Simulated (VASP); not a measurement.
# SiO2 under changes of volume

One of the cells (15.754 Å³/atom); the others are scaled copies at fixed shape and fractional positions:

```
Si O
1.0
     3.95808    2.28520    2.61255
    -3.95808    2.28520    2.61255
     0.00000   -4.57040    2.61255
Si O
3 6
Direct
  0.28423 0.50000 0.71577
  0.50000 0.71577 0.28423
  0.71577 0.28423 0.50000
  0.33323 0.66677 0.00000
  0.66677 0.00000 0.33323
  0.00000 0.33323 0.66677
  0.69136 0.50000 0.30864
  0.50000 0.30864 0.69136
  0.30864 0.69136 0.50000
```

The cell comes from a database or a generator and needn't be the stable form of this composition.

- Program: VASP 6.6.1
- Functional: LDA
- Potentials or basis: VASP PAW LDA potentials, release 64 (Si, O)
- Cutoff: 520 eV
- k mesh: 4 × 4 × 4
- Occupations: gaussian, width 0.02 eV
- Spin: no spin polarisation

```tsv
volume (Å³/atom)	energy over the lowest point (meV/atom)	pressure (GPa)	gap on the mesh (eV)	largest force (eV/Å)
15.124	?	?	?	?
15.439	4.00	3.5	5.66	0.289
15.754	0.00	0.2	5.58	0.014
16.069	2.14	-2.8	5.50	0.264
16.384	9.88	-5.4	5.40	0.508
```

Q: What does the run at 15.124 Å³/atom give?

A: Energy over the lowest point 14.83 meV/atom; pressure 7.2 GPa; gap on the mesh 5.74 eV; largest force 0.602 eV/Å.

Worked out: A Birch-Murnaghan fit of order 2 (a polynomial in V^(-2/3)) to the other rows has its minimum at 15.80 Å³/atom with B0 = V·E''(V) = 155 GPa at fixed shape and positions, which overstates the stiffness. It gives 14.82 meV/atom at 15.124 Å³/atom, against the run's 14.83, and -dE/dV = 7.4 GPa, against 7.2. A straight line through the other rows of the gap, of slope -4.34 eV per unit of ln V (its deformation potential), extrapolates to 5.75 eV, against the run's 5.74.

Energies are extrapolated to zero smearing.

Run times: 5 timed runs behind this (LDA equation of state; inputs of 9 atoms) took 17 to 23 s of wall time each (median 18 s), on 4 MPI ranks of Intel Xeon Platinum 8488C (Sapphire Rapids). Launch command: `mpirun -np 4 vasp_std > vasp.out`. The hosts were shared with other jobs, which can slow a run.
